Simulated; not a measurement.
# BiB3O6, a database entry at a rescaled volume

```xyz
10
Lattice="3.5541 2.4937 0.0000 3.5541 -2.4937 0.0000 1.7504 0.0000 -6.2607" Properties=species:S:1:pos:R:3 pbc="T T T"
B     4.4292    1.0424   -3.1303
B     2.3269    0.2793   -1.9158
B     6.5316    0.2793   -4.3449
Bi    0.0000    0.0000    0.0000
O     3.3057    0.2045   -2.8236
O     5.5528    0.2045   -3.4371
O     2.2926    1.0274   -0.7763
O     6.5659    1.0274   -5.4844
O     4.0974    1.9202   -4.2823
O     4.7611    1.9202   -1.9784
```

Level: PBE, no spin polarisation; 420 eV; 6×6×4 Γ-centred mesh; fermi-dirac occupations (width 0.0373 eV); the program, fixed geometry.

**Formation energy.** -2.12 eV an atom against the elements' usual phases (free molecules for gases, crystals otherwise, with no correction for O₂ or N₂), so it is bound against them; other compounds may still compete. Relaxing would lower it.
**Stress.** The pressure is 7.1 GPa (compression positive), so with the atoms held at these fractions the cell would first expand; the forces are large, so a full relaxation may end otherwise.
**Charges.** Bader charges in e: Bi +2.00, B +2.35 to +2.39, O -1.59 to -1.42. In the mean B gives up most and O takes most.
**Forces.** The largest is on Bi4: 1.03 eV/Å, components (0.00, 1.03, 0.00). It makes 135° with the line to a nearest neighbour, O7 at 2.08 Å, pointing away from it.
**Electronic structure.** The gap is 4.05 eV, indirect (the least direct gap found is 4.55 eV). A semilocal functional usually gives too small a gap.
**Band edges.** Within 0.7 eV of the edges, the states project mainly on O p (90 %) below the gap and on Bi p (66 %) and O p (14 %) above it.

Origin: a database entry at a rescaled volume. Caveats: no spin-orbit coupling, which can shift this gap by tenths of an eV.

Cost: the run behind this (10 atoms in its input) took 2.1 min of wall time on one thread (processor not recorded). The program was a development build.
